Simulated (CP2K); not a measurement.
## MnSe under changes of volume

One of the cells (24.642 Å³/atom); the others are scaled copies at fixed shape and fractional positions:

```
Se Mn
1.0
     4.11536    0.00000    0.00000
     2.05768    3.56401    0.00000
     2.05768    1.18800    3.36018
Se Mn
1 1
Cartesian
  6.1730 3.5640 2.5201
  0.0000 0.0000 0.0000
```

* Program: CP2K 2026.2
* Functional: PBEsol
* Potentials or basis: POTENTIAL_UZH Se GTH-PBE-q6; GTH_POTENTIALS Mn GTH-PBE-q15; DZVP-MOLOPT-PBE-GTH, DZVP-MOLOPT-SR-GTH basis
* Density cutoff: 6803 eV
* k mesh: 8 × 8 × 8
* Occupations: fermi-dirac, width 0.05 eV
* Spin: collinear spin, ferromagnetic start
* Starting moments: [0.0, 4.0] μB

| volume (Å³/atom) | energy over the lowest point (meV/atom) | pressure (GPa) | moment (μB per cell) |
| --- | --- | --- | --- |
| 23.164 | 32.65 | 5.0 | 4.86 |
| 23.656 | 19.38 | 3.6 | 4.89 |
| 24.149 | 9.92 | 2.5 | 4.93 |
| 24.642 | ? | ? | ? |
| 25.135 | 0.00 | 0.4 | 4.98 |
| 25.628 | 0.15 | -0.7 | 4.99 |
| 26.121 | 3.52 | -1.6 | 5.00 |

Problem. What does the run at 24.642 Å³/atom give?

Solution. Energy over the lowest point 3.30 meV/atom; pressure 1.5 GPa; moment 4.97 μB per cell.

Worked out: A Birch-Murnaghan fit of order 3 (a polynomial in V^(-2/3)) to the other rows has its minimum at 25.37 Å³/atom with B0 = V·E''(V) = 55 GPa (rough, since the energies scatter). It gives 3.25 meV/atom at 24.642 Å³/atom, against the run's 3.30, and -dE/dV = 1.6 GPa, against 1.5. A parabola through the other rows of the moment, of slope 0.0486 μB per Å³/atom there, gives 4.96 μB, against the run's 4.97.

Energies are extrapolated to zero smearing.

Caveats: the potentials were made for another functional, which shifts forces and pressure; the basis of atomic orbitals isn't converged, which shifts pressures, moduli and gaps; a cell with one magnetic atom can't hold antiferromagnetic order, which such compounds often take.

Cost: 7 timed runs behind this (PBEsol single point; inputs of 2 atoms) took 21 to 27 s of wall time each (median 23 s), on 2 threads of Arm Neoverse V1. Launch command: `OMP_NUM_THREADS=2 cp2k.psmp -i mnse_eos.inp -o mnse_eos.out`. The hosts were shared with other jobs, which can slow a run.
